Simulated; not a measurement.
## Fe under changes of volume

One of the cells (12.172 Å³/atom); the others are scaled copies at fixed shape and fractional positions:

```xyz
2
Lattice="2.4154 0.0000 0.0000 1.2013 2.3587 0.0000 0.0073 -0.0002 4.2731" Properties=species:S:1:pos:R:3 pbc="T T T"
Fe    0.6084    0.5412    1.0683
Fe    3.0155    1.8173    3.2048
```

This isn't the form of Fe at room conditions, which is bcc.

| Property | Result |
| --- | --- |
| Program | unnamed code |
| Functional | PBE |
| Potentials or basis | built-in PAW |
| Cutoff | 420 eV (not typed: the program's choice for these potentials) |
| k mesh | 12 × 11 × 6 |
| Occupations | fermi-dirac, width 0.05 eV |
| Spin | collinear spin, ferromagnetic start |
| Starting moments | [3.0, 3.0] μB |

```csv
volume (Å³/atom),energy over the lowest point (meV/atom),pressure (GPa),moment (μB per cell),largest force (eV/Å)
11.442,7.98,6.1,4.71,0.066
11.685,?,?,?,?
11.929,0.00,-0.5,4.92,0.069
12.172,3.07,-3.3,5.02,0.068
12.415,9.96,-5.6,5.12,0.068
12.659,20.11,-7.8,5.21,0.066
12.902,33.59,-9.9,5.28,0.063
```

Task: What does the run at 11.685 Å³/atom give?

Result: Energy over the lowest point 1.55 meV/atom; pressure 2.6 GPa; moment 4.82 μB per cell; largest force 0.068 eV/Å.

Worked out: A Birch-Murnaghan fit of order 3 (a polynomial in V^(-2/3)) to the other rows has its minimum at 11.88 Å³/atom with B0 = V·E''(V) = 145 GPa and B' = 5.1 at fixed shape and positions, which overstates the stiffness. It gives 1.51 meV/atom at 11.685 Å³/atom, against the run's 1.55, and -dE/dV = 2.5 GPa, against 2.6. A parabola through the other rows of the moment, of slope 0.444 μB per Å³/atom there, gives 4.82 μB, against the run's 4.82.

Energies are extrapolated to zero smearing.

Cost: 7 timed runs behind this (PBE single point; inputs of 2 atoms) needed 58 to 67 s of wall time each (median 64 s), on one thread of Arm Neoverse N1. Launch command: `dft run input.yaml --threads 1 --pin off --max-ram 2560MiB --backend cpu --events-out ev --progress --plain --runs-dir out`. The hosts were shared with other jobs. The program was a development build.
